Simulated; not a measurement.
# Mg2Ge (Fm-3m): further runs

One crystal, Mg2Ge, is run at these levels: revPBE+D4, BLYP+D3(BJ), BLYP+D4, PBE; tasks: relaxation of cell and atoms, single point.

Everything below comes from runs of the program. Logs are shortened: lines on timing, memory, paths and dates and some standing lists are left out, and cuts for length are marked.

**1. Starting point**

Symmetry: Fm-3m, No. 225, cubic system. Conventional cell: a = 6.378 Å, b = 6.378 Å, c = 6.378 Å, α = 90.00°, β = 90.00°, γ = 90.00°. Around Ge (site symmetry m-3m) lie 8 Mg at 2.76 Å. Around Mg (site symmetry -43m) lie 4 Ge at 2.76 Å.

**2. Relaxation of cell and atoms, revPBE+D4**

The input, input.yaml:

```yaml
crystal:
  lattice:
    - [0.0, 3.189, 3.189]
    - [3.189, 0.0, 3.189]
    - [3.189, 3.189, 0.0]
  atoms:
    - { symbol: Ge, position: [0.0, 0.0, 0.0] }
    - { symbol: Mg, position: [0.75, 0.75, 0.75] }
    - { symbol: Mg, position: [0.25, 0.25, 0.25] }
hamiltonian:
  xc: revpbe
  pseudopotentials: { kind: paw }
  dispersion: d4
kpoints:
  mp_grid: { grid: [7, 7, 7] }
scf:
  occupations: { method: fermi_dirac, width: 0.05 }
output:
  forces: true
  stress: true
  eigenvalues: true
relax:
  f_tol: 0.01
  max_steps: 40
  cell: { stress_tol: 0.05 }
```

Potentials or basis: built-in PAW.

Started as:

```console
dft run input.yaml --threads 2 --pin off --max-ram 5632MiB --backend cpu --events-out ev --progress --plain --runs-dir out
```

Log:

```text
Warning: RAYON_NUM_THREADS=2 ignored (pool sized by the plan → 2); use --threads N
Engine: dft, x86_64-unknown-linux-gnu
Pseudopotentials: kind: paw
Pseudopotential: Ge, paw, valence charge 14, recommended cutoff 420 eV (normal), Ge.paw
Pseudopotential: Mg, paw, valence charge 10, recommended cutoff 420 eV (normal), Mg.paw
Functional definition: revPBE
  parameter kappa = 1.245
  parameter beta = 0.06672455060314922
  exchange = pbe_x(kappa = kappa, mu = beta*pi^2/3)
  correlation = pbe_c(beta = beta)
Crystal: 3 atoms, lattice volume = 64.862 Å³
Basis set: ecut = 420 eV, 1243 PW (Γ), exchange–correlation on 64×64×64 points (8 copies of the dense FFT grid, shifted against one another)
Bands: 21, of which v1, the nominal top of the filled ones, is band 17 counted from 1 (16 counted from 0)
Symmetry: 48 space group operations
Space group: Fm-3m (ITA 225), of the structure as read, at distance tolerance 4.0e-5 Å
k-points: 20 of 343
Non-local potential: Ge, projectors of the file, l = 0: 2, l = 1: 2, l = 2: 3, l = 3: 1
Non-local potential: Mg, projectors of the file, l = 0: 3, l = 1: 2, l = 2: 1
PAW form: soft (Blöchl's): semilocal exchange-correlation on the pseudo side does not see the compensation charge
PAW frozen core: Ge, regenerated for the run's functional, and the local potential with it (the file was generated under x = pbe(κ = 0.804, μ = 0.2195149727645171), c = pbe(β = 0.06672455060314922))
PAW frozen core: Mg, regenerated for the run's functional, and the local potential with it (the file was generated under x = pbe(κ = 0.804, μ = 0.2195149727645171), c = pbe(β = 0.06672455060314922))
PAW one-centre angular grid: Ge, 590 points (default); XC on 64 Gauss nodes
PAW one-centre angular grid: Mg, 110 points (default); XC on 64 Gauss nodes
Initial density: superposition of atomic densities (neutral atoms: chi_scale 0, normalization atom), corrected by the library's trained network
Initial wavefunctions: pseudopotential atomic-orbital guess
Functional: x = revpbe(κ = 1.245, μ = 0.2195149727645171), c = pbe(β = 0.06672455060314922)
SCF iter   1: F=—  HF=-8152.572135 eV  |F-HF|=—  |Δ(HF+E_count)|=         —  Δρ=4.43e-3  dr2=3.00e-2  ethr=1.77e-3  ⟨swp⟩=6.0  Hψ=1858  notcnv=0
preconditioner: auto → none  [insulator: Δε(μ)=0.238 eV  Ē_g=7.404 eV  σ=0.050 eV  W_gap=0.82  n_scr=14 (ndim 8)  ℏωp=13.0 eV  f_vac=0.038  D(μ)=0.09/eV (n_scr^D=0)  ε∞_Penn≈4.1]
SCF iter   2: F=—  HF=-8152.563210 eV  |F-HF|=—  |Δ(HF+E_count)|=   8.92e-3  Δρ=1.02e-3  dr2=9.92e-4  ethr=8.82e-5  ⟨swp⟩=2.0  Hψ=733  notcnv=0
SCF iter   3: F=—  HF=-8152.563332 eV  |F-HF|=—  |Δ(HF+E_count)|=   1.22e-4  Δρ=5.80e-4  dr2=2.52e-4  ethr=2.92e-6  ⟨swp⟩=2.0  Hψ=580  notcnv=0
SCF iter   4: F=—  HF=-8152.563421 eV  |F-HF|=—  |Δ(HF+E_count)|=   8.94e-5  Δρ=1.67e-4  dr2=2.61e-5  ethr=7.42e-7  ⟨swp⟩=2.0  Hψ=601  notcnv=0
SCF iter   5: F=—  HF=-8152.563423 eV  |F-HF|=—  |Δ(HF+E_count)|=   1.82e-6  Δρ=1.91e-5  dr2=1.82e-7  ethr=7.68e-8  ⟨swp⟩=2.0  Hψ=602  notcnv=0
SCF iter   6: F=-8152.563423 eV  HF=-8152.563423 eV  |F-HF|=4.41e-9  |Δ(HF+E_count)|=   4.84e-7  Δρ=4.84e-6  dr2=9.24e-9  ethr=2.94e-10  ⟨swp⟩=6.0  Hψ=1721  notcnv=0
SCF 1 converged in 6 iterations: F = -8152.563423 eV  dr2 = 9.24e-9
relax step   1: F+E_penalty+E_count = -8152.56342347 eV  Δ(F+E_penalty+E_count) = +0.000e0 eV  max|allowed force component| = 3.392e-17 eV/Å  Δτ_max = 0.0000 Å  P = -0.512 GPa  Ω = 64.862 Å³  (6 SCF iters, dr2 threshold 1.00e-7 eV, accepted)
Crystal: 3 atoms, lattice volume = 64.092 Å³
Initial density: handed on by an earlier stage of this run
Initial wavefunctions: those handed on with the density
iter 1 solved again at ethr=2.73e-7 eV; its pass at ethr=3.10e-3 eV (dr2=9.29e-5 eV) is discarded
SCF iter   1: F=—  HF=-8152.564477 eV  |F-HF|=—  |Δ(HF+E_count)|=         —  Δρ=3.24e-4  dr2=8.82e-5  ethr=2.73e-7  ⟨swp⟩=3.0  Hψ=2253  notcnv=0
preconditioner: auto → none  [insulator: Δε(μ)=0.286 eV  Ē_g=7.494 eV  σ=0.050 eV  W_gap=0.89  n_scr=14 (ndim 8)  ℏωp=13.1 eV  f_vac=0.025  D(μ)=0.06/eV (n_scr^D=0)  ε∞_Penn≈4.1]
SCF iter   2: F=—  HF=-8152.564457 eV  |F-HF|=—  |Δ(HF+E_count)|=   1.99e-5  Δρ=1.58e-4  dr2=1.93e-5  ethr=2.59e-7  ⟨swp⟩=2.0  Hψ=600  notcnv=0
SCF iter   3: F=—  HF=-8152.564459 eV  |F-HF|=—  |Δ(HF+E_count)|=   2.01e-6  Δρ=3.39e-5  dr2=8.62e-7  ethr=5.67e-8  ⟨swp⟩=2.0  Hψ=500  notcnv=0
SCF iter   4: F=-8152.564459 eV  HF=-8152.564459 eV  |F-HF|=1.65e-8  |Δ(HF+E_count)|=   5.80e-7  Δρ=1.18e-5  dr2=6.07e-8  ethr=8.82e-10  ⟨swp⟩=5.4  Hψ=1729  notcnv=0
SCF 2 converged in 4 iterations: F = -8152.564459 eV  dr2 = 6.07e-8
relax step   2: F+E_penalty+E_count = -8152.56445861 eV  Δ(F+E_penalty+E_count) = -1.035e-3 eV  max|allowed force component| = 4.934e-17 eV/Å  Δτ_max = 0.0000 Å  P = +0.112 GPa  Ω = 64.092 Å³  energy of the carried Pulay correction = +5.721e-5 eV  (4 SCF iters, dr2 threshold 3.00e-7 eV, accepted)
Crystal: 3 atoms, lattice volume = 64.229 Å³
iter 1 solved again at ethr=7.51e-9 eV; its pass at ethr=3.10e-3 eV (dr2=2.55e-6 eV) is discarded
SCF iter   1: F=—  HF=-8152.564507 eV  |F-HF|=—  |Δ(HF+E_count)|=         —  Δρ=5.55e-5  dr2=2.48e-6  ethr=7.51e-9  ⟨swp⟩=3.0  Hψ=2264  notcnv=0
preconditioner: auto → none  [insulator: Δε(μ)=0.289 eV  Ē_g=7.484 eV  σ=0.050 eV  W_gap=0.89  n_scr=14 (ndim 8)  ℏωp=13.1 eV  f_vac=0.026  D(μ)=0.06/eV (n_scr^D=0)  ε∞_Penn≈4.1]
SCF iter   2: F=—  HF=-8152.564495 eV  |F-HF|=—  |Δ(HF+E_count)|=   1.15e-5  Δρ=2.50e-5  dr2=5.36e-7  ethr=7.28e-9  ⟨swp⟩=2.4  Hψ=610  notcnv=0
SCF iter   3: F=—  HF=-8152.564495 eV  |F-HF|=—  |Δ(HF+E_count)|=   5.76e-9  Δρ=7.92e-6  dr2=5.15e-8  ethr=1.58e-9  ⟨swp⟩=2.0  Hψ=600  notcnv=0
SCF iter   4: F=-8152.564495 eV  HF=-8152.564495 eV  |F-HF|=6.06e-10  |Δ(HF+E_count)|=   3.33e-8  Δρ=2.03e-6  dr2=1.48e-9  ethr=9.24e-11  ⟨swp⟩=4.0  Hψ=1361  notcnv=0
SCF 3 converged in 4 iterations: F = -8152.564495 eV  dr2 = 1.48e-9
relax step   3: F+E_penalty+E_count = -8152.56449544 eV  Δ(F+E_penalty+E_count) = -3.683e-5 eV  max|allowed force component| = 7.710e-17 eV/Å  Δτ_max = 0.0000 Å  P = -0.002 GPa  Ω = 64.229 Å³  energy of the carried Pulay correction = +4.699e-5 eV  (4 SCF iters, dr2 threshold 3.14e-8 eV, accepted)
Initial wavefunctions: pseudopotential atomic-orbital guess (no wavefunctions were taken with the density)
iter 1 solved again at ethr=1.25e-8 eV; its pass at ethr=3.10e-3 eV (dr2=4.24e-6 eV) is discarded
SCF iter   1: F=—  HF=-8152.564460 eV  |F-HF|=—  |Δ(HF+E_count)|=         —  Δρ=5.32e-6  dr2=3.54e-9  ethr=1.25e-8  ⟨swp⟩=4.6  Hψ=3278  notcnv=0
SCF iter   2: F=—  HF=-8152.564450 eV  |F-HF|=—  |Δ(HF+E_count)|=   1.04e-5  Δρ=3.21e-6  dr2=2.07e-9  ethr=1.04e-11  ⟨swp⟩=3.0  Hψ=862  notcnv=0
SCF iter   3: F=—  HF=-8152.564450 eV  |F-HF|=—  |Δ(HF+E_count)|=   4.90e-9  Δρ=8.12e-7  dr2=3.17e-10  ethr=6.10e-12  ⟨swp⟩=2.0  Hψ=600  notcnv=0
SCF iter   4: F=-8152.564450 eV  HF=-8152.564450 eV  |F-HF|=2.00e-11  |Δ(HF+E_count)|=  1.57e-10  Δρ=2.01e-7  dr2=8.71e-12  ethr=1.00e-12  ⟨swp⟩=4.2  Hψ=1967  notcnv=0
SCF 4 converged in 4 iterations: F = -8152.564450 eV  dr2 = 8.71e-12
relax step   4: F+E_penalty+E_count = -8152.56444989 eV  Δ(F+E_penalty+E_count) = +4.555e-5 eV  max|allowed force component| = 3.392e-17 eV/Å  Δτ_max = 0.0000 Å  P = -0.002 GPa  Ω = 64.229 Å³  stress off target by 1.56e-3 GPa  SCF on the basis re-selected at this cell (its energy is not comparable with the rows above)  (4 SCF iters)
basis re-selected at this cell: Δ(F+E_penalty+E_count) = +4.555e-5 eV, ΔP = +0.000 GPa vs the last step (what re-selecting the basis moved, of the pressure what is left beyond the Pulay correction that the steps carried, after the strain that the cell walked since its last selection, with what the two solves' SCF thresholds leave and, on support functions, any second-order correction that the steps lacked; it is no measure of the basis error at this ecutwfc). This SCF's stress stands 1.56e-3 GPa from its target on what of the cell is left free (relax.cell.stress_tol is 5.00e-2 GPa) and its largest allowed force component is 3.39e-17 eV/Å (relax.f_tol is 1.00e-2 eV/Å): within both
SCF converged after 4 iterations
Free energy (F): -8152.564450 eV
Harris-Foulkes:  -8152.564450 eV  (|F-HF|=2.00e-11)
Internal energy: -8152.563795 eV  (E = F + TS)
E sigma→0 (E₀):  -8152.564122 eV
Entropy (-TS):   -0.000655 eV (-0.218 meV/atom)
Fermi energy:    7.227589 eV
--- Per-component energies (eV) ---
  E_band       = -844.925870
  E_kinetic    = 263.294590
  E_local      = -5720.563608  (includes V_loc(G=0)·N_el)
  E_nonlocal   = 608.992375
  E_hartree    = 2255.076452
  E_xc         = -134.121978
  E_vxc        = -139.889573  (∫ρ·V_xc dr)
  E_paw        = -2612.308139  (= ΣΔE_a)
  E_vpaw       = -366.912987  (= ΣTr[D̂ρ^β])
  E_aug_tail   = 0.000345  (compensation charges beyond the density's cutoff)
  E_ewald      = -2811.715560
  E_disp       = -1.050997  (pairwise vdW)
  E_core_change = -0.167275  (= ΣΔE_core)
  E_smearing   = -0.000655  (= −TS)
  E_closure    = -0.000000  (closes the sum)
  Σ components = -8152.564450   (vs F -8152.564450, Δ=0.00e0)
--- Forces (eV/Å), atoms counted from 1 ---
  atom   1  Ge    -0.00000000     0.00000000     0.00000000
  atom   2  Mg     0.00000000     0.00000000     0.00000000
  atom   3  Mg    -0.00000000    -0.00000000     0.00000000
  max |Σ_I F_I| component: 3.70e-17 eV/Å
--- Stress (GPa, compression-positive) ---
       -0.001561      -0.000000      -0.000000
       -0.000000      -0.001561      -0.000000
       -0.000000      -0.000000      -0.001561
  P = ⅓ Tr σ = -0.0016 GPa (-0.016 kbar)
--- Band table (eV; the first three rows and the last of 20) ---
  k-point 0: bands = ["-69.0805", "-69.0775", "-35.7012", "-35.7012", "-35.7012", "-35.6869", "-35.6869", "-35.6869", "-16.5301", "-16.5301", "-16.5301", "-16.5122", "-16.5122", "-2.6770", "7.0978", "7.0978", "7.0978", "8.2887", "9.9761", "9.9761", "9.9761"]
  k-point 1: bands = ["-69.0804", "-69.0777", "-35.7006", "-35.7005", "-35.7005", "-35.6877", "-35.6877", "-35.6877", "-16.5302", "-16.5299", "-16.5299", "-16.5122", "-16.5122", "-2.5055", "5.5275", "6.9018", "6.9018", "8.8644", "10.3140", "10.3140", "10.6741"]
  k-point 2: bands = ["-69.0800", "-69.0781", "-35.6988", "-35.6986", "-35.6986", "-35.6899", "-35.6897", "-35.6897", "-16.5302", "-16.5295", "-16.5295", "-16.5121", "-16.5121", "-2.0391", "3.6781", "6.5809", "6.5809", "8.5308", "10.3135", "10.3135", "12.2467"]
  k-point 19: bands = ["-69.0791", "-69.0790", "-35.7041", "-35.7029", "-35.6963", "-35.6922", "-35.6858", "-35.6847", "-16.5301", "-16.5294", "-16.5281", "-16.5125", "-16.5115", "-0.9624", "3.2731", "3.4281", "4.8226", "9.0880", "10.8353", "11.4764", "11.7232"]
--- Relaxed structure (3 steps of the walk, 3 accepted, 1 SCFs on fresh bases) ---
  F+E_penalty+E_count = -8152.56444989 eV   max|allowed force component| = 3.392e-17 eV/Å   (the final SCF, on the basis selected at the relaxed cell)
  cell:  # Å, volume = 64.2289 Å³
    - [-5.541217085773955e-34, 3.1785825195069073, 3.1785825195069073]
    - [3.1785825195069073, -9.808591163324012e-34, 3.1785825195069073]
    - [3.1785825195069073, 3.1785825195069073, -4.649526980017227e-34]
  atoms:
    - { symbol: Ge, position: [-1.1764035865488563e-34, 8.4508136431228e-35, 1.0757487342238205e-34] }
    - { symbol: Mg, position: [0.75, 0.75, 0.75] }
    - { symbol: Mg, position: [0.25, 0.25, 0.25] }
```

Run time: 2.4 s. Hardware: 2 threads of Intel Xeon 6975P-C (Granite Rapids), shared host; peak memory 0.4 GiB.

What came out:

- Free energy: -8152.5644 eV
- Relaxed volume: 21.41 Å³/atom
- Relaxed cell: a = 4.495 Å, b = 4.495 Å, c = 4.495 Å, α = 60.00°, β = 60.00°, γ = 60.00°
- Space group after relaxing (to 0.05 Å): Fm-3m (No. 225)
- Energy gained by relaxing: 0.3 meV/atom
- Ionic steps: 4
- Pressure after relaxing: 0.0 GPa
- Band gap on the k mesh: 0.29 eV, indirect (least direct gap 1.19 eV)

Step by step:
```tsv
step	energy change (eV)	largest force (eV/Å)	volume (Å³)
1	0.0000	0.0000	64.86
2	-0.0010	0.0000	64.09
3	-0.0011	0.0000	64.23
4	-0.0010	0.0000	64.23
```

Final structure:
```
Ge Mg
1.0
     0.00000    3.17858    3.17858
     3.17858    0.00000    3.17858
     3.17858    3.17858    0.00000
Ge Mg
1 2
Direct
  0.00000 0.00000 0.00000
  0.75000 0.75000 0.75000
  0.25000 0.25000 0.25000
```

Caveat: odd divisions of the mesh miss points on the zone boundary, where band edges often lie, so the gap on the mesh can be too wide; the plane-wave basis is chosen anew once the cell has moved, so the energies of steps on either side of that aren't comparable; the PAW data sets come from PBE, with cores solved anew for the run's functional, which leaves a small shift of forces and pressure.

**3. Relaxation of cell and atoms, BLYP+D3(BJ)**

Changes to input.yaml since step 2:

```diff
@@ -10,5 +10,5 @@
 hamiltonian:
-  xc: revpbe
+  xc: blyp
   pseudopotentials: { kind: paw }
-  dispersion: d4
+  dispersion: d3bj
 kpoints:
```

Potentials or basis: built-in PAW.

Started as:

```console
dft run input.yaml --threads 2 --pin off --max-ram 5632MiB --backend cpu --events-out ev --progress --plain --runs-dir out
```

Wall time 2.3 s (2 threads of Intel Xeon 6975P-C (Granite Rapids), shared host); peak memory 0.41 GiB.

The run converged. Its results:

- Free energy: -8161.9108 eV
- Relaxed volume: 20.24 Å³/atom
- Relaxed cell: a = 4.412 Å, b = 4.412 Å, c = 4.412 Å, α = 60.00°, β = 60.00°, γ = 60.00°
- Space group after relaxing (to 0.05 Å): Fm-3m (No. 225)
- Energy gained by relaxing: 15.2 meV/atom
- Ionic steps: 5
- Pressure after relaxing: 0.0 GPa
- Band gap on the k mesh: 0.53 eV, indirect (least direct gap 1.53 eV)

The path:
| step | energy change (eV) | largest force (eV/Å) | volume (Å³) |
| --- | --- | --- | --- |
| 1 | 0.0000 | 0.0000 | 64.86 |
| 2 | -0.0443 | 0.0000 | 59.97 |
| 3 | -0.0459 | 0.0000 | 60.80 |
| 4 | -0.0459 | 0.0000 | 60.72 |
| 5 | -0.0456 | 0.0000 | 60.72 |

Final structure:
```xyz
3
Lattice="0.0000 3.1195 3.1195 3.1195 0.0000 3.1195 3.1195 3.1195 0.0000" Properties=species:S:1:pos:R:3 pbc="T T T"
Ge    0.0000    0.0000    0.0000
Mg    4.6793    4.6793    4.6793
Mg    1.5598    1.5598    1.5598
```

Levels at points of the mesh, in eV from the valence-band top:
| k point | band 13 | band 14 | band 15 | band 16 | band 17 | band 18 | band 19 | band 20 | band 21 |
| --- | --- | --- | --- | --- | --- | --- | --- | --- | --- |
| (0.00, 0.00, 0.00) | -23.55 | -10.04 | 0.00 | 0.00 | 0.00 | 1.53 | 3.07 | 3.07 | 3.07 |

Caveat: odd divisions of the mesh miss points on the zone boundary, where band edges often lie, so the gap on the mesh can be too wide; the plane-wave basis is chosen anew once the cell has moved, so the energies of steps on either side of that aren't comparable; the PAW data sets come from PBE, with cores solved anew for the run's functional, which leaves a small shift of forces and pressure. As with any semilocal functional, this BLYP gap is likely too small.

**4. Relaxation of cell and atoms, BLYP+D4**

Changes to input.yaml since step 3:

```diff
@@ -12,3 +12,3 @@
   pseudopotentials: { kind: paw }
-  dispersion: d3bj
+  dispersion: d4
 kpoints:
```

Started as:

```console
dft run input.yaml --threads 2 --pin off --max-ram 5632MiB --backend cpu --events-out ev --progress --plain --runs-dir out
```

Wall time 2.3 s (2 threads of Intel Xeon 6975P-C (Granite Rapids), shared host); peak memory 0.41 GiB.

The run converged. Its results:

```
Free energy                            : -8161.0101 eV
Relaxed volume                         : 21.20 Å³/atom
Relaxed cell                           : a = 4.480 Å, b = 4.480 Å, c = 4.480 Å, α = 60.00°, β = 60.00°, γ = 60.00°
Space group after relaxing (to 0.05 Å) : Fm-3m (No. 225)
Energy gained by relaxing              : 1.4 meV/atom
Ionic steps                            : 4
Pressure after relaxing                : 0.0 GPa
Band gap on the k mesh                 : 0.56 eV, indirect (least direct gap 1.26 eV)
```

The path:
| step | energy change (eV) | largest force (eV/Å) | volume (Å³) |
| --- | --- | --- | --- |
| 1 | 0.0000 | 0.0000 | 64.86 |
| 2 | -0.0041 | 0.0000 | 63.35 |
| 3 | -0.0042 | 0.0000 | 63.59 |
| 4 | -0.0041 | 0.0000 | 63.59 |

Final structure:
```cif
data_structure
_symmetry_space_group_name_H-M 'P 1'
_symmetry_Int_Tables_number 1
_cell_length_a 4.4802
_cell_length_b 4.4802
_cell_length_c 4.4802
_cell_angle_alpha 60.000
_cell_angle_beta 60.000
_cell_angle_gamma 60.000
_cell_volume 63.59
loop_
_atom_site_label
_atom_site_type_symbol
_atom_site_fract_x
_atom_site_fract_y
_atom_site_fract_z
_atom_site_occupancy
Ge1 Ge 0.00000 0.00000 0.00000 1
Mg1 Mg 0.75000 0.75000 0.75000 1
Mg2 Mg 0.25000 0.25000 0.25000 1
```

Levels at points of the mesh, in eV from the valence-band top:
| k point | band 13 | band 14 | band 15 | band 16 | band 17 | band 18 | band 19 | band 20 | band 21 |
| --- | --- | --- | --- | --- | --- | --- | --- | --- | --- |
| (0.00, 0.00, 0.00) | -23.57 | -9.84 | 0.00 | 0.00 | 0.00 | 1.26 | 2.96 | 2.96 | 2.96 |

Caveat: odd divisions of the mesh miss points on the zone boundary, where band edges often lie, so the gap on the mesh can be too wide; the plane-wave basis is chosen anew once the cell has moved, so the energies of steps on either side of that aren't comparable; the PAW data sets come from PBE, with cores solved anew for the run's functional, which leaves a small shift of forces and pressure. Expect the measured gap to be larger: semilocal functionals such as BLYP lack the derivative discontinuity.

(Part 1 of 2 ends here.)
